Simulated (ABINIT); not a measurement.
Input of an ABINIT 10.8.3 (patched build) run:

File run.abi:

```
# Datasets: ground state, then fixed potential
ndtset 2

# Pseudopotentials
pp_dirpath "./"
pseudos "Se.hgh, K.hgh"

# Structure
acell 3*1.0
rprim
     0.0000000000     7.2527688663     7.2527688663
     7.2527688663     0.0000000000     7.2527688663
     7.2527688663     7.2527688663     0.0000000000
ntypat 2
znucl 34 19
natom 3
typat 1 2 2
xred
     0.0000000000     0.0000000000     0.0000000000
     0.7500000000     0.7500000000     0.7500000000
     0.2500000000     0.2500000000     0.2500000000

# Plane-wave basis
ecut 870.764360 eV

# Exchange and correlation
ixc -208012
usekden 1

# Bands and occupations
occopt 3
tsmear 0.00183747

# SCF cycle
nstep 100
diemix 0.3
optforces 0
optstress 0

# Output
iomode 3
prtwf 0
prteig 0
prtebands 0
prtden1 1
prtkden1 1

# Dataset 1
kptopt1 1
ngkpt1 6 6 6
nshiftk1 1
shiftk1 0.0 0.0 0.0
nband1 8
tolvrs1 1.0e-9

# Dataset 2: bands along G-X-W-K-G-L-U-W-L-K
iscf2 -2
getden2 1
getkden2 1
nband2 14
nbdbuf2 4
tolwfr2 1.0e-11
kptopt2 -9
ndivsm2 5
prteig2 1
prtvol2 -3
kptbounds2
     0.0000000000     0.0000000000     0.0000000000
     0.5000000000     0.0000000000     0.5000000000
     0.5000000000     0.2500000000     0.7500000000
     0.3750000000     0.3750000000     0.7500000000
     0.0000000000     0.0000000000     0.0000000000
     0.5000000000     0.5000000000     0.5000000000
     0.6250000000     0.2500000000     0.6250000000
     0.5000000000     0.2500000000     0.7500000000
     0.5000000000     0.5000000000     0.5000000000
     0.3750000000     0.3750000000     0.7500000000
```

Potentials or basis: HGH LDA.

Run with:

```sh
$ mpirun --bind-to none -np 4 abinit run.abi > log 2>&1
```

Estimate the band gap on the k mesh.

3.79 eV, indirect (least direct gap 3.81 eV).

Predict the band gap along the path.

3.79 eV, indirect (least direct gap 3.81 eV).

Levels at the corners of the path, in eV from the valence-band top:
```tsv
point	band 1	band 2	band 3	band 4	band 5	band 6	band 7	band 8	band 9
Γ	-9.86	-0.02	-0.02	-0.02	3.79	7.74	7.74	8.64	8.64
X	-9.77	-0.55	-0.03	-0.03	5.22	6.82	8.42	8.85	9.76
W	-9.77	-0.30	-0.30	-0.04	5.57	7.44	7.44	7.82	9.23
K	-9.77	-0.41	-0.19	-0.02	5.55	6.93	7.94	8.42	8.53
Γ	-9.86	-0.02	-0.02	-0.02	3.79	7.74	7.74	8.64	8.64
L	-9.79	-0.51	0.00	0.00	5.95	6.66	7.44	7.44	9.42
U	-9.77	-0.41	-0.19	-0.02	5.55	6.93	7.94	8.42	8.53
W	-9.77	-0.30	-0.30	-0.04	5.57	7.44	7.44	7.82	9.23
L	-9.79	-0.51	0.00	0.00	5.95	6.66	7.44	7.44	9.42
K	-9.77	-0.41	-0.19	-0.02	5.55	6.93	7.94	8.42	8.53
```

Caveat: the constant c of TB-mBJ comes from the pseudo density here, which moves gaps by up to 0.3 eV between sets of potentials; HGH potentials are hard and often keep d shells in the core, so these values are rough.

Time and hardware: the TB-mBJ band structure behind this (3 atoms in its input) needed 4.3 min (wall time) on 4 MPI ranks of Intel Xeon Platinum 8259CL (Skylake/Cascade Lake). The host was shared, so the time is rough.
